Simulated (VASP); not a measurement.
The system is MgSiP2.

```
P Si Mg
1.0
    -2.86050    2.86050    5.04750
     2.86050   -2.86050    5.04750
     2.86050    2.86050   -5.04750
P Si Mg
4 2 2
Direct
  0.14500 0.62500 0.02000
  0.87500 0.85500 0.48000
  0.60500 0.12500 0.98000
  0.37500 0.39500 0.52000
  0.75000 0.25000 0.50000
  0.00000 0.00000 0.00000
  0.25000 0.75000 0.50000
  0.50000 0.50000 0.00000
```

Base run:

- Program: VASP 6.6.1
- Functional: PBE
- Potentials or basis: VASP PAW PBE potentials, release 64 (P, Si, Mg)
- Cutoff: 520 eV
- k mesh: 8 × 8 × 8
- Occupations: gaussian, width 0.02 eV
- Spin: no spin polarisation

Its results: band gap on the k mesh 0.71 eV, indirect (least direct gap 0.75 eV); pressure 3.1 GPa; largest force 4.006 eV/Å.

Q: The run is repeated on the same cell with these changes: functional from PBE to PBEsol. What comes out?

A: Band gap on the k mesh 0.62 eV, direct; pressure 1.3 GPa; largest force 3.984 eV/Å.

PBEsol binds more tightly than PBE, so the same cell stands under less pressure.

Caveats: forces of over 1 eV/Å show positions far from the minimum, so gaps and moduli don't describe the material at rest (some runs); the PAW data sets were made with another functional, which shifts forces and pressure a little (some runs).

Wall time of the runs with 8 atoms in the input: PBE band structure, 6.5 min; PBEsol band structure, 7.2 min. They ran on 2 MPI ranks of Intel Xeon Platinum 8375C (Ice Lake). Launch command: `mpirun -np 2 vasp_std > vasp.out`. Each time covers all that its run computed. The hosts were shared, so the times are rough.
